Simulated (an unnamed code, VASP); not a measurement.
# Al36N35 (V_N) in two plane-wave programs, part 2 of 2

Wanted: the spread between two codes on one cell, functional and k mesh. Of the first pair: The structure shown is the start of the unnamed-code relaxation below; VASP solves that cell, so the two are compared at the walk's first step.

VASP 6.6.1 and the unnamed code.

So far: Set-up; the unnamed code: relaxation, r2SCAN.

## (3) VASP: single point, r2SCAN, start cell, pair 1

Level of this step: r2SCAN, spin-polarised from a ferromagnetic start; plane waves and PAW (Al, N) (VASP).

The same cell, functional and mesh now go to VASP, with its own data sets.

Lines of VASP's logs that name or quote its potential files are left out.

Contents of INCAR:

```
SYSTEM = Al36N35
PREC = Accurate
ENCUT = 580
EDIFF = 1E-06
NELM = 200
ISMEAR = 0
SIGMA = 0.01
LREAL = Auto
ALGO = Normal
METAGGA = R2SCAN
LASPH = .TRUE.
NBANDS = 192
ISPIN = 2
MAGMOM = -0 -0 0 0 0 0 0 0 0 0.01 0 0 -0 0.02 0 0 0.02 0.02 -0 0 0 0 0 0 -0 0 0 0 0 0.03 0 -0 0 -0 0 0 0.02 0 0 0 0 -0 0 0 0 0 0 -0 0.02 0.04 0 -0 0 -0 0.02 0.03 0 0 0 0 0 0 0 -0 -0 0 0.03 0.02 0 0 0
LORBIT = 11
LWAVE = .FALSE.
LCHARG = .FALSE.
ISIF = 2
ISYM = 0
NUPDOWN = 1
GGA_COMPAT = .FALSE.
LMIXTAU = .TRUE.
NCORE = 2
```

Contents of POSCAR:

```
Al36N35
1.0
    9.3200881827      0.0000000860      0.0000000000
   -4.6600441658      8.0714330888      0.0000000000
    0.0000000000      0.0000000000      9.9571207050
Al N
36 35
Direct
    0.2278884358      0.1155528356      0.2482413414
    0.1066353365      0.2236802277      0.4993111108
    0.2168188667      0.1109753338      0.7501141365
    0.1111960453      0.2224800690      0.0046192365
    0.2228667270      0.4484737643      0.2531942792
    0.1062975223      0.5564791211      0.4990797186
    0.2244700589      0.4502143474      0.7513296486
    0.1051413034      0.5519437431      0.9983968553
    0.2272948796      0.7833696830      0.2492460495
    0.1082510591      0.8922165260      0.4995064484
    0.2164847484      0.7762334040      0.7510332777
    0.1090393730      0.8840632032      0.0027345551
    0.5612231025      0.1155095931      0.2482009683
    0.4467454285      0.2273578857      0.5023990517
    0.5604848796      0.1122095595      0.7468429097
    0.4463456393      0.2201652349      0.9957402641
    0.5562877078      0.4420259591      0.2538532046
    0.4495978287      0.5558186399      0.5013557782
    0.5522161170      0.4416998708      0.7537102564
    0.4423700548      0.5594577707      0.0006084384
    0.5494293480      0.7750417905      0.2489235667
    0.4385176602      0.8845024030      0.5002017298
    0.5599731139      0.7827105648      0.7520294493
    0.4495029818      0.8897931609      0.0020695034
    0.8878256903      0.1095903186      0.2447426392
    0.7717283542      0.2194726654      0.5006521612
    0.8862027533      0.1065583911      0.7529858502
    0.7726662022      0.2167342421      0.9988853500
    0.8847859344      0.4434073707      0.2459618671
    0.7719836112      0.5523652225      0.5013572847
    0.8878924863      0.4396126295      0.7467545308
    0.7811806821      0.5612139608      0.9976303687
    0.8873168146      0.7749641055      0.2451313058
    0.7752737295      0.8900824493      0.5035841333
    0.8869707455      0.7757419104      0.7542693538
    0.7770444774      0.8833416389      0.0007632021
    0.2270039167      0.1157125346      0.4379667706
    0.1162020761      0.2226460865      0.1924571427
    0.2161743739      0.1091129632      0.9409073444
    0.1115210156      0.2184817703      0.6870113563
    0.2212474553      0.4440493951      0.4354395340
    0.1086295470      0.5496368417      0.1889848537
    0.2229295917      0.4500857457      0.9410234422
    0.1098575292      0.5539028747      0.6952207576
    0.2219373867      0.7822992412      0.4428685893
    0.1144476529      0.8883328290      0.1867146191
    0.2227382419      0.7767229081      0.9452485592
    0.1126480543      0.8886020501      0.6856345526
    0.5509786344      0.1102001271      0.4435264100
    0.4412443106      0.2160530779      0.1899549133
    0.5569759238      0.1099426759      0.9358372040
    0.4474161657      0.2232371800      0.6860138791
    0.4417124587      0.5558861621      0.1946154975
    0.5601158148      0.4461716912      0.9370387561
    0.4383523039      0.5521782704      0.6912531448
    0.5537177040      0.7804097343      0.4438545169
    0.4480083901      0.8946019724      0.1885730881
    0.5595706473      0.7830717151      0.9381261187
    0.4405072874      0.8853617299      0.6939895784
    0.8914327308      0.1146132184      0.4444727679
    0.7732951853      0.2175329851      0.1929981625
    0.8902424159      0.1155520851      0.9438032618
    0.7799670649      0.2200781340      0.6868093902
    0.8926704972      0.4504274375      0.4393269028
    0.7733812583      0.5531912220      0.1868635578
    0.8861105312      0.4460660064      0.9369046812
    0.7735814845      0.5526588506      0.6867802654
    0.8930095575      0.7779591126      0.4437090933
    0.7767825908      0.8928233504      0.1931097410
    0.8899156023      0.7834210919      0.9416086515
    0.7719813824      0.8876382738      0.6895261395
```

Contents of KPOINTS:

```
Points of the shifted mesh
1
Reciprocal
 0.2500000000  0.2500000000  0.2500000000 1
```

Potentials, in the order of the species: Al and N (PBE family, release 64).

Launch:

```
$ mpirun -np 8 vasp_std
```

Numbers of over 12 decimals in the logs are rounded to 6 here.

The log of the run:

```text
[banner, memory and clock lines left out]
running    8 mpi-ranks, on    1 nodes
[...]
|                                                                             |
|               ----> ADVICE to this user running VASP <----                  |
|                                                                             |
|     You enforced a specific xc type in the INCAR file but a different       |
|     [... a line on the potential file left out ...]
|     I HOPE YOU KNOW WHAT YOU ARE DOING!                                     |
|                                                                             |

 LDA part: xc-table for (None), standard interpolation
 POSCAR, INCAR and KPOINTS ok, starting setup
[...]
entering main loop
       N       E                     dE             d eps       ncg     rms          rms(c)
DAV:   1     0.114551893980E+04    0.11455E+04   -0.14482E+05   768   0.151E+03
DAV:   2    -0.679026913079E+03   -0.18245E+04   -0.17497E+04   952   0.300E+02
DAV:   3    -0.826054264130E+03   -0.14703E+03   -0.14572E+03   920   0.920E+01
DAV:   4    -0.828532337715E+03   -0.24781E+01   -0.24652E+01   928   0.124E+01
[...]
DAV:  23    -0.675288850410E+03   -0.11393E-03   -0.35223E-05   800   0.190E-02    0.156E-02
DAV:  24    -0.675288870196E+03   -0.19785E-04   -0.81445E-06   880   0.816E-03    0.156E-02
DAV:  25    -0.675288869457E+03    0.73893E-06   -0.28226E-06   608   0.510E-03
   1 F= -.67528887E+03 E0= -.67528887E+03  d E =-.573964E-61  mag=     1.0000
```

From OUTCAR (step 3):

```text
  FREE ENERGIE OF THE ION-ELECTRON SYSTEM (eV)
  ---------------------------------------------------
  free  energy   TOTEN  =      -675.2888694569 eV

  energy  without entropy=     -675.2888694569  energy(sigma->0) =     -675.28886946

 magnetization (x)
# of ion       s       p       d       tot
------------------------------------------
    1       -0.000  -0.000   0.000  -0.000
    2       -0.000   0.000   0.000   0.000
    3        0.000   0.000   0.000   0.000
    4        0.000   0.000   0.000   0.000
    5        0.000   0.000   0.000   0.000
    6        0.001   0.001   0.000   0.001
    7        0.001   0.002   0.000   0.003
    8        0.000   0.000   0.000   0.000
    9        0.000   0.000   0.000   0.000
   10        0.004   0.003   0.000   0.007
   11        0.000   0.000   0.000   0.000
   12        0.000   0.000   0.000   0.000
   13       -0.000  -0.001   0.000  -0.001
[...]
--------------------------------------------------
tot          0.122   0.234   0.000   0.356
```

The run ends at a pressure of 0.25 GPa, with forces up to 2.0 eV/Å.

## (4) Side by side

Known differences besides the potentials themselves: VASP starts from the moments at which the unnamed code ended; VASP keeps PBE cores, the unnamed code makes them for the functional; fixed occupations in the unnamed code, narrow Gaussian smearing in VASP; the cutoff is 500 eV in the unnamed code and 580 eV in VASP (PREC = Accurate, projectors in real space). Total energies have different zeros and are not compared.

Forces on 10 of the 71 atoms, those with the largest forces and the largest differences (eV/Å; atoms numbered as in POSCAR):

| atom | unnamed code x, y, z | VASP x, y, z |
| --- | --- | --- |
| Al13 | -1.401, -0.594, 1.275 | -1.411, -0.607, 1.280 |
| Al14 | -0.015, -0.652, -1.715 | -0.006, -0.657, -1.730 |
| Al23 | -1.242, -1.178, -0.796 | -1.248, -1.186, -0.792 |
| Al25 | 0.537, 0.757, 1.452 | 0.537, 0.765, 1.464 |
| Al26 | 0.659, 0.337, -0.772 | 0.662, 0.347, -0.791 |
| Al30 | -0.604, 1.077, -0.434 | -0.595, 1.072, -0.460 |
| Al36 | -0.778, 1.591, 0.474 | -0.786, 1.601, 0.482 |
| N50 | 0.760, 0.944, -1.399 | 0.764, 0.947, -1.395 |
| N61 | 0.783, 1.004, -1.014 | 0.794, 1.016, -1.027 |
| N64 | -1.197, -1.216, -0.193 | -1.206, -1.231, -0.197 |

The forces differ by 7.1 meV/Å r.m.s., which is 1.0 % of the r.m.s. force of 0.722 eV/Å (both taken over all components). Moments aren't recorded for both runs of this pair, so they may hold unlike magnetic states.

## (5) the unnamed code: relaxation, r2SCAN

This run makes the geometry at which the two programs are then compared.

The structure compared here is the end of the unnamed-code relaxation.

This is the run of step 2 again, met here at its other cell.

## (6) VASP: single point, r2SCAN, relaxed atoms in a fixed cell, pair 2

The same cell, functional and mesh now go to VASP, with its own data sets.

INCAR is that of step 3.

Contents of POSCAR:

```
Al36N35
1.0
    9.3200881832      0.0000000912      0.0000000000
   -4.6600441706      8.0714330866      0.0000000000
    0.0000000000      0.0000000000      9.9571207100
Al N
36 35
Direct
    0.2195606300      0.1085284094      0.2490111959
    0.1116446584      0.2232905303      0.4997621351
    0.2226627048      0.1127265307      0.7473085502
    0.1105214585      0.2219514817      0.9996153684
    0.2221604060      0.4434590466      0.2517461123
    0.1109428672      0.5561021286      0.5005527002
    0.2218091817      0.4449272333      0.7502031938
    0.1102540550      0.5549071086      0.0014267880
    0.2210935732      0.7768334360      0.2499574601
    0.1113313246      0.8890646481      0.5001829008
    0.2219122813      0.7779304087      0.7501501121
    0.1105968445      0.8885942780      0.9995471929
    0.5541657767      0.1086383036      0.2485342581
    0.4424143304      0.2234711603      0.4906686628
    0.5555019639      0.1128077339      0.7470817557
    0.4427415391      0.2201599210      0.9963966702
    0.5470770661      0.4326639826      0.2510089164
    0.4564927129      0.5609721684      0.5018997908
    0.5568544297      0.4470387655      0.7484439180
    0.4440131840      0.5544981833      0.0002458656
    0.5552974907      0.7771368567      0.2496952535
    0.4433404806      0.8890874407      0.4998528261
    0.5557337182      0.7791431706      0.7507993412
    0.4435502766      0.8885598210      0.9992151333
    0.8881514358      0.1112045942      0.2503049606
    0.7768468352      0.2241964071      0.5000761594
    0.8886472156      0.1119598488      0.7497486507
    0.7767332131      0.2218960636      0.9997782485
    0.8861363559      0.4436605801      0.2518370005
    0.7742876092      0.5646122615      0.5043291008
    0.8895493732      0.4451970680      0.7512462972
    0.7754088879      0.5543564644      0.0010785235
    0.8871355212      0.7770746059      0.2504401128
    0.7779553151      0.8899192535      0.5001322575
    0.8897812291      0.7797871306      0.7519366484
    0.7773000299      0.8892678096      0.0005617606
    0.2185148260      0.1088037468      0.4393261191
    0.1105181333      0.2214740881      0.1904156134
    0.2207713900      0.1107184376      0.9379209926
    0.1108967664      0.2229626575      0.6902362427
    0.2274493194      0.4469651545      0.4424001337
    0.1094543598      0.5536184358      0.1925212569
    0.2214830969      0.4445429921      0.9413434800
    0.1111222600      0.5556901412      0.6909283106
    0.2216367258      0.7778935328      0.4405612483
    0.1091081684      0.8863711916      0.1897730264
    0.2210909889      0.7770315693      0.9406825057
    0.1116403181      0.8895159971      0.6907974180
    0.5548637512      0.1112239829      0.4392769918
    0.4399253201      0.2140277643      0.1850645937
    0.5548279206      0.1107348475      0.9377738760
    0.4459088324      0.2261905724      0.6842775855
    0.4446042143      0.5531583969      0.1925600162
    0.5540987150      0.4433891944      0.9397494446
    0.4439369664      0.5566671551      0.6925537520
    0.5561400617      0.7817268422      0.4393642907
    0.4432546518      0.8865407298      0.1896245152
    0.5548191089      0.7774018558      0.9413936859
    0.4443475645      0.8895644737      0.6902721295
    0.8888471536      0.1139999184      0.4408919129
    0.7766499424      0.2215546885      0.1905606846
    0.8880854775      0.1113739240      0.9404867133
    0.7781668170      0.2233916984      0.6904520318
    0.8842723828      0.4476183803      0.4425436223
    0.7721267835      0.5522653902      0.1940306203
    0.8880055213      0.4446108617      0.9422621882
    0.7807393482      0.5577196893      0.6945305289
    0.8923792659      0.7834314850      0.4400148595
    0.7773746443      0.8888803285      0.1907789612
    0.8875851238      0.7774256936      0.9423495567
    0.7780047487      0.8896105487      0.6911381555
```

KPOINTS is that of step 3.

Launch:

```
$ mpirun -np 8 vasp_std
```

The log of the run:

```text
[banner, memory and clock lines left out]
running    8 mpi-ranks, on    1 nodes
[...]
[... a notice as in an earlier step ...]

 LDA part: xc-table for (None), standard interpolation
 POSCAR, INCAR and KPOINTS ok, starting setup
[...]
entering main loop
       N       E                     dE             d eps       ncg     rms          rms(c)
DAV:   1     0.114428265108E+04    0.11443E+04   -0.14480E+05   768   0.151E+03
DAV:   2    -0.680486758160E+03   -0.18248E+04   -0.17491E+04   952   0.300E+02
DAV:   3    -0.827276900715E+03   -0.14679E+03   -0.14557E+03   928   0.920E+01
DAV:   4    -0.829695926891E+03   -0.24190E+01   -0.24083E+01   920   0.123E+01
[...]
DAV:  23    -0.677366755738E+03   -0.67311E-05   -0.51519E-06   752   0.744E-03    0.715E-03
DAV:  24    -0.677366758181E+03   -0.24428E-05   -0.15845E-06   536   0.388E-03    0.672E-03
DAV:  25    -0.677366758075E+03    0.10635E-06   -0.60873E-07   456   0.296E-03
   1 F= -.67736676E+03 E0= -.67736676E+03  d E =-.293940E-37  mag=     1.0000
```

Parts of OUTCAR (step 6):

```text
  FREE ENERGIE OF THE ION-ELECTRON SYSTEM (eV)
  ---------------------------------------------------
  free  energy   TOTEN  =      -677.3667580746 eV

  energy  without entropy=     -677.3667580746  energy(sigma->0) =     -677.36675807

 magnetization (x)
# of ion       s       p       d       tot
------------------------------------------
    1       -0.000  -0.001   0.000  -0.001
    2       -0.000  -0.000   0.000  -0.000
    3        0.000   0.000   0.000   0.000
    4       -0.000   0.000   0.000   0.000
    5       -0.000  -0.000   0.000  -0.000
    6        0.000   0.000   0.000   0.000
    7        0.001   0.002   0.000   0.003
    8        0.000   0.000   0.000   0.000
    9        0.000   0.000   0.000   0.000
   10        0.006   0.005   0.000   0.011
   11        0.000   0.000   0.000   0.000
   12        0.000   0.000   0.000   0.000
   13       -0.000  -0.000   0.000  -0.001
[...]
--------------------------------------------------
tot          0.126   0.253   0.000   0.379
```

The run ends at a pressure of -0.44 GPa, with forces up to 0.020 eV/Å.

## (7) Side by side

What differs besides the data sets and the points named for the pairs above, as far as they apply: site moments are counted in spheres of each program's own size. Total energies have different zeros and are not compared.

The two programs side by side:

| quantity | unnamed code | VASP | difference |
| --- | --- | --- | --- |
| total moment, fixed by the input (μB) | 1.00 | 1.00 | 0.00 |
| moment on Al30 (μB) | 0.03 | 0.06 | -0.03 |

The largest component of a force difference here is 17 meV/Å.

## (8) Results

| Item | Value |
| --- | --- |
| r.m.s. force difference (single point, r2SCAN, start cell, pair 1) | 0.98 % of the r.m.s. force |
| difference in moment on Al30 (single point, r2SCAN, relaxed atoms in a fixed cell, pair 2) | -0.031 μB |

In words: The r.m.s. force difference is 0.98 % of the r.m.s. force (single point, r2SCAN, start cell, pair 1), within the 3 % picked in this series as the mark of a large difference. How closely two codes agree says nothing of how well the functional describes the real material.

[Lines on the potential files, build, host, timing and source positions are cut from VASP's logs without a mark.]

[Logs are printed without paths, hosts, clocks, repeated set-up lines and the standing remarks that a program may print on its own settings, such as how far it seeks lower states.]

[Hosts, paths, dates, database ids (printed as entryN), source tags and the programs' standing remarks are cut or masked in the printed files.]

[VASP runs that did not converge can be left out without a line of their own.]
